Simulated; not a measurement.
## AgCl (Chlorargyrite): the effect of functional

The system is AgCl (Chlorargyrite).

```
CELL_PARAMETERS angstrom
0.00000 2.71664 2.71664
2.71664 0.00000 2.71664
2.71664 2.71664 0.00000
ATOMIC_POSITIONS crystal
Ag 0.00000 0.00000 0.00000
Cl 0.50000 0.50000 0.50000
```

The cell isn't the ideal one: volume scaled by 0.98.

Alike in all runs:

| Property | Result |
| --- | --- |
| Program | unnamed code |
| Task | single point |
| Potentials or basis | all-electron LAPW, scalar-relativistic |
| Cutoff | 220 eV (chosen from the basis error) |
| Basis error allowed | 0.001 eV/atom |
| k mesh | 8 × 8 × 8 |
| Occupations | fermi-dirac, width 0.05 eV |
| Spin | no spin polarisation |

Question: One run gave: gap on the mesh 0.62 eV; pressure -2.7 GPa. Which functional did it use?
A. LDA
B. r2SCAN
C. PBEsol

Answer: A.

```csv
functional,gap on the mesh (eV),pressure (GPa)
LDA,0.62,-2.7
PBEsol,0.73,0.5
r2SCAN,1.49,3.6
```

A k mesh can miss the band edges.

Runs at the PBE level aren't shown here.

Wall-clock times with 2 atoms in the input: LDA single point, 8.7 s; PBEsol single point, 14 s; r2SCAN single point, 18 s. They ran on one thread of AMD EPYC 7R43 (Zen 3). This isn't a like-for-like benchmark. The hosts were shared, and the program was a development build.
